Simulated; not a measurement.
Relaxed bulk Si₂W, space group I4/mmm (No. 139):

```
Si W
1.0
    -1.61450    1.61450    3.93341
     1.61450   -1.61450    3.93341
     1.61450    1.61450   -3.93341
Si W
2 1
Direct
  0.33457 0.33457 0.00000
  0.66543 0.66543 0.00000
  0.00000 0.00000 0.00000
```

Computed with DFT PBE, scalar-relativistic, plane waves, PAW. Cutoff 420 eV, k spacing 0.19 to 0.25 Å⁻¹, dipole correction; no spin polarisation.

Slabs with different planes and terminations (top/bottom plane) are cut from it in 1×1 cells and relaxed. Each holds whole formula units counted by Si and an excess Δn of W (negative: a deficit); ΔE is its energy over those formula units in the bulk and the excess in the standard state of W. The formation energy of Si₂W is -1.016 eV a formula unit (uncorrected), so Δμ(W) runs from -1.016 eV to 0 if no other compound intervenes.

| slab | A (Å²) | Δn(W) | ΔE (eV) |
| --- | --- | --- | --- |
| (101) Si/Si, Si8W3 | 13.73 | -1.00 | 4.925 |
| (001) Si/Si, Si6W3 | 10.43 | 0 | 3.250 |
| (001) Si/Si, Si6W2 | 10.43 | -1.00 | 4.108 |
| (001) W/W, Si4W3 | 10.43 | +1.00 | 5.207 |

(1) Work out each slab's surface energy at the W-rich and W-poor ends.

(2) Does the lowest surface change with the conditions?

Only the planes named were cut, so another facet can lie lower still. Reconstructions in larger cells weren't sought.

## Answers

(1) γ = [ΔE − Δn·Δμ(W)]/(2A) × 16.02 J/m² per eV/Å², the mean of both faces:

```csv
slab,W-rich (J/m²),W-poor (J/m²)
"(101) Si/Si, Si8W3",2.87,2.28
"(001) Si/Si, Si6W3",2.50,2.50
"(001) Si/Si, Si6W2",3.15,2.37
"(001) W/W, Si4W3",4.00,4.78
```

(2) Yes: among these slabs (001) Si/Si, Si6W3 is lowest at the W-rich end and (101) Si/Si, Si8W3 at the W-poor end. Their lines cross where (ΔE − Δn·Δμ)/A is equal, at Δμ(W) = -0.65 eV, with γ = 2.50 J/m².

Silicon termination is favoured across the whole range: the W/W slab is the costliest even at the W-rich end. Along [001] the crystal stacks one W layer and two Si layers in turn, so the stoichiometric Si/Si slab is cut between adjacent Si layers and keeps W covered on both sides. Baring W instead breaks W–Si bonds with strong d–p character and leaves d states unsaturated, which probably explains the high cost.

The change of lowest surface comes from the W deficit of the (101) slab, which is rewarded as W becomes scarce, while the stoichiometric surface doesn't respond. The equally deficient (001) slab has a lower ΔE than (101), but over a smaller area, and so stays above it per unit area throughout. At the W-poor end the three Si-terminated surfaces lie close together, so the preference for (101) there is modest. With only two or three W layers per slab, that ordering would need a check against thickness before it supports a predicted crystal shape.

Time and hardware: 13 of the runs behind this took 1.4 s to 25 min of wall time each (median 40 s), on one thread of various Arm Neoverse and Intel Xeon processors (where recorded). Among them: PBE single point (6 runs, 3 to 11 atoms), 18 s to 3.9 min each; PBE cell relaxation (3 atoms), 65 s; PBE relaxation (4 runs, 7 to 11 atoms), 73 s to 25 min each. Launch command of the longest: `dft run input.yaml --threads 1 --pin off --max-ram 2560MiB --backend cpu --events-out ev --progress --plain --runs-dir out`. Each time covers all that its run computed. Some hosts were shared, so the times are rough. The program was a development build.
